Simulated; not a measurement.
## BaAs2Pd2: a prediction, then the measurements

Theory: DFT PBE, scalar-relativistic, plane waves, PAW.

Cutoff 420 eV; k points 8×8×6 on the computed 5-atom cell (Γ-centred); Gaussian smearing, width 0.10 eV; no spin polarisation.

Relaxed structure, symmetry kept:

```xyz
5
Lattice="4.4106 0.0000 0.0000 0.0000 4.4106 0.0000 0.0000 0.0000 5.7789" Properties=species:S:1:pos:R:3 pbc="T T T"
Ba    0.0000    0.0000    0.0000
As    2.2053    2.2053    4.2336
As    2.2053    2.2053    1.5452
Pd    2.2053    0.0000    2.8894
Pd    0.0000    2.2053    2.8894
```

```json
{
  "Space group": "P4/mmm (No. 123)",
  "Volume per atom": "151.7 bohr³",
  "Formation energy from the elements' standard states (uncorrected)": "-0.766 eV/atom",
  "Kohn–Sham band gap": "none (metal)",
  "Density of states at the Fermi level": "1.45 states/eV per cell",
  "Löwdin character within 0.5 eV of the Fermi level": "As 4p 44 %, Pd 4d 43 %, unprojected 11 %",
  "Bader charges (e)": "Ba (1 in the cell) 1.31, As (2 in the cell) -0.39, Pd (2 in the cell) -0.26"
}
```

Spin-orbit coupling is left out, which matters for the bands of heavy elements.

**The experiment to reproduce.**

From “Superconducting and Normal State Properties of APd2As2 (A = Ca, Sr, Ba) Single Crystals”, 2013, arxiv:1304.7148, for a powder of BaAs2Pd2: lattice constant a 4.3438 ± 0.0002 Å; lattice constant c 5.7536 ± 0.0002 Å.

A measured lattice constant a of BaAs2Pd2 is 4.3438 Å (powder; the paper above); the calculated 4.411 Å misses it by +1.5 %. Against the measured lattice constant c of BaAs2Pd2, 5.7536 Å (powder; the paper above), the calculated 5.779 Å is off by +0.4 %. The calculation is for 0 K without zero-point motion.

Timing: 12 of the runs behind this needed 3.5 to 65 s of wall time each (median 38 s), on 1 to 2 threads of Arm Neoverse V1 (where recorded). Among them: PBE fixed-volume relaxation (7 runs), 35 to 47 s each on 2 threads; PBE single point, 50 s on 2 threads; PBE cell relaxation, 65 s on 2 threads. This isn't a like-for-like benchmark. Some hosts were shared with other jobs. The program was a development build.
